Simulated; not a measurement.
# Two runs on LuB₂Os₃

The geometry is COD entry 1510750, unchecked; take it as a test cell.

First run: DFT, PBE, PAW with the program's default frozen-core files, scalar-relativistic.

Command: `dft run input.yaml --threads 2 --pin off --max-ram 6144MiB --backend cpu --events-out ev --progress --plain --runs-dir out` The run took 37 s on 2 threads of Arm Neoverse V1, on a shared host.

```yaml
crystal:
  lattice:
    - [5.4550006159, 0.0, 0.0]
    - [-2.7275003079, 4.724169111, 0.0]
    - [0.0, 0.0, 3.064]
  atoms:
    - { symbol: Lu, position: [0.0, 0.0, 0.0] }
    - { symbol: B, position: [0.3333333333, 0.6666666667, 0.0] }
    - { symbol: B, position: [0.6666666667, 0.3333333333, 0.0] }
    - { symbol: Os, position: [0.5, 0.0, 0.5] }
    - { symbol: Os, position: [0.5, 0.5, 0.5] }
    - { symbol: Os, position: [0.0, 0.5, 0.5] }
kpoints:
  mp_grid: { grid: [6, 6, 9] }
  band_path:
    path:
      - [0.0, 0.0, 0.0]
      - [0.5, 0.0, 0.0]
      - [0.3333333333, 0.3333333333, 0.0]
      - [0.0, 0.0, 0.0]
      - [0.0, 0.0, 0.5]
      - [0.5, 0.0, 0.5]
      - [0.3333333333, 0.3333333333, 0.5]
      - [0.0, 0.0, 0.5]
      - [0.5, 0.0, 0.5]
    npoints: 14
scf:
  occupations: { method: fermi_dirac, width: 0.08 }
hamiltonian:
  xc: pbe
  pseudopotentials: { kind: paw }
output:
  forces: true
  stress: true
  eigenvalues: true
  efg: { contact_densities: true }
  populations: true
  bader: true
  dos: { projected: true, de: 0.2, e_range: [-14, 8] }
  write_density: true
  write_potential: true
  elf: true
  volumetric_format: npy
```

Result: converged; pressure 3.18 GPa; 7 SCF iterations.

Spin polarisation is left out, and whether a magnetic state lies lower isn't shown here.

Spin–orbit coupling is left out, though it moves levels of the heavy atoms by tenths of an eV or more.

A second input differs as follows:

```diff
@@ -27,4 +27,6 @@
 scf:
   occupations: { method: fermi_dirac, width: 0.08 }
+  convergence: { dr2_threshold: 0.0 }
+  max_iter: 60
 hamiltonian:
   xc: pbe
@@ -36,9 +38,3 @@
   efg: { contact_densities: true }
   populations: true
-  bader: true
-  dos: { projected: true, de: 0.2, e_range: [-14, 8] }
-  write_density: true
-  write_potential: true
-  elf: true
-  volumetric_format: npy
```

**Question.** What is wrong with it, and what does the program do?

**Answer.** The fault is a threshold that can't be met. The run refused before any iteration. The log ends:
```
Error: invalid value for `scf.convergence.dr2_threshold`: must be finite and > 0; got 0 eV
```
